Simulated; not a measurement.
## NbH: enthalpy against pressure

NbH, I4/mmm, a = 3.214 Å, c = 3.928 Å. The structure is a Materials Project entry; whether it is the stable form wasn't checked. The program: PBE, PAW, 420 eV, Γ-centred 18×18×18 mesh on 2 atoms, Gaussian smearing 0.10 eV; no spin polarisation. Cell and atoms are relaxed at each pressure, and no other structure is tried, so the rows at high pressure may lie past a change of phase. y is the enthalpy over the state at zero pressure; there V0 = 10.144 Å³/atom. The pressures are the targets, met within 0.02 GPa.

| P (GPa) | y (eV/atom) |
| --- | --- |
| -3.0 | -0.1915 |
| 0.0 | 0.0000 |
| 3.0 | 0.1885 |
| 8.0 | ? |
| 15.0 | 0.9160 |
| 30.0 | 1.7756 |
| 60.0 | 3.3757 |

Question: Fit y = c1 P + c2 P² + c3 P³ to the other rows, say what c1 and c2 mean, and predict the missing value.

Answer: Least squares on the rows shown. y = 0.063268 P − 0.00015548 P² + 6.4534×10⁻⁷ P³. Since dH/dP = V, c1 is V0: 0.063268 eV/GPa × 160.2 = 10.136 Å³ against 10.144; c2 = −V0/(2B0) gives B0 = 203 GPa, where a Birch–Murnaghan fit to the volumes of the same runs (not shown) gives 190 GPa: a cubic over this range folds the higher terms into c2. At P = 8.0 the fit asked for gives 0.4965 eV/atom. The run gave 0.4966 eV/atom, so the fit is 0.0001 eV/atom too low, within the rms miss on the fitted rows (0.0002 eV/atom).

The mesh isn't the same in all rows (18×18×18, 20×20×20).

Cost: 7 of the runs behind this (inputs of 2 atoms) took 27 to 54 s of wall time each (median 42 s), on one thread (processor not recorded). For example: PBE cell relaxation, 44 s. Launch command: `dft run input.yaml --threads 1 --pin off --max-ram 1331MiB --backend cpu --events-out ev --progress --plain --runs-dir out`. The program was a development build.
